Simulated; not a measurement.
A calculation with the unnamed code. Plane-wave DFT: an element X is put into a periodic supercell of the crystal below and the atoms relax. X is one of the candidates, and is told by the neutral defect's formation energy over the elements (uncorrected), its moments where the run had spin, and its relaxed neighbours, eight at most.

```
cell
1.0
     3.9725    0.0000    0.0000
     0.0000    2.8904    2.9154
     0.0000   -2.8904    2.9154
Ba Ti O
1 1 3
Direct
  0.0000 0.0083 0.0083
  0.5000 0.5245 0.5245
  0.5000 0.9732 0.4899
  0.5000 0.4899 0.9732
  0.0000 0.4841 0.4841
```

host atoms in supercell: 30
functional: PBE
wave cutoff: 420 eV
k mesh: 2, 2, 2
k shift: 0.5, 0.5, 0.5 mesh steps
gaussian smearing: 0.02 eV
start displacement: 0 angstrom
electrons started on: no chosen atoms
candidate elements: Li, Na, Mg, S, Y, Pb
found formation energy: 7.657 eV
found largest move from host sites: 0.209 angstrom

```csv
supercell vector,supercell times a (host cell vectors),supercell times b (host cell vectors),supercell times c (host cell vectors)
A,1,-1,-1
B,-1,-1,-1
C,0,1,-2
```

| change element | change kind | change place a (host cell vectors) | change place b (host cell vectors) | change place c (host cell vectors) |
| --- | --- | --- | --- | --- |
| X | on Ti | 0.5 | -0.4755 | -2.4755 |

```
found neighbour element  found neighbour distance (angstrom)
                      O                                2.108
                      O                                2.108
                      O                                2.134
                      O                                2.159
                      O                                2.205
                      O                                2.208
```

Q: Which element is X?

A: Pb.

Caveats: the atoms kept the symmetry of the start, so a distorted state could lie lower; the supercell is small.

Cost: 4 timed runs behind this (inputs of 5 to 30 atoms) took 2.4 to 24 s of wall time each, on 8 threads of Intel Xeon 6975P-C (Granite Rapids). Of these: PBE single point (30 atoms), 2.6 s; PBE cell relaxation (5 atoms), 8.3 s; PBE relaxation (30 atoms), 24 s. Launch command: `dft run input.yaml --threads 8 --pin off --max-ram 16384MiB --backend cpu --events-out ev --progress --plain --runs-dir out`. The times give a sense of scale, and aren't a controlled comparison. The machines were shared, and the program was a development build.
